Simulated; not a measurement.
The system is FeI2.

```
CELL_PARAMETERS angstrom
4.04000 0.00000 0.00000
-2.02000 3.49874 0.00000
0.00000 0.00000 6.75000
ATOMIC_POSITIONS crystal
I 0.66667 0.33333 0.75000
I 0.33333 0.66667 0.25000
Fe 0.00000 0.00000 0.00000
```

Base run:

| Quantity | Value |
| --- | --- |
| Program | unnamed code |
| Functional | BLYP |
| Potentials or basis | built-in PAW |
| Cutoff | 420 eV |
| Density cutoff | 1680 eV |
| k mesh | 8 × 8 × 4 |
| Occupations | fermi-dirac, width 0.05 eV |
| Spin | collinear spin, ferromagnetic start |
| Starting moments | [0.0, 0.0, 3.0] μB |

Its results: band gap on the k mesh none (metal or under the smearing width); pressure 1.7 GPa; net moment 4.00 μB per cell; site moments I +0.17; Fe +3.44 μB; largest force 0.372 eV/Å.

**Question.** After a change of settings the same cell gave: band gap on the k mesh none (metal or under the smearing width); pressure -3.7 GPa; net moment 4.00 μB per cell; site moments I +0.16; Fe +3.47 μB; largest force 0.758 eV/Å. Which change was it?
A. functional from BLYP to LDA
B. functional from BLYP to r2SCAN; cutoff from 420 eV to 500 eV; density cutoff from 1680 eV to 2000 eV
C. functional from BLYP to PBEsol
D. functional from BLYP to LDA; occupations from fermi-dirac, width 0.05 eV to gaussian, width 0.02 eV

**Answer.** C.

PBEsol binds more tightly than BLYP, so the same cell stands under less pressure.

Caveats: the cell's inner coordinates are idealised or old, which leaves forces on the atoms; this functional lacks dispersion, which binds the layers, so the pressure and a relaxed spacing across them are unreliable; semilocal functionals often make such compounds metallic where correlation or magnetic order opens a gap, which also shifts bond lengths; the PAW data sets come from PBE, with cores solved anew for the run's functional, which leaves a small shift of forces and pressure; the potentials were made for another functional, which shifts forces and pressure (some runs).

Not every run made on this cell is shown here.

Time and hardware: 8 timed runs behind this (inputs of 3 atoms) took 6.5 s to 18 min of wall time each (median 2.4 min), on 2 threads of various Arm Neoverse and Intel Xeon processors. Of these: LDA single point, 6.5 s; PBEsol band structure, 21 s; BLYP band structure, 23 s; LDA band structure, 47 s; r2SCAN band structure, 18 min. Launch command: `dft run input.yaml --threads 2 --pin off --max-ram 5632MiB --backend cpu --events-out ev --progress --plain --runs-dir out`. The times give a sense of scale, and aren't a controlled comparison. The hosts were shared, and the program was a development build.
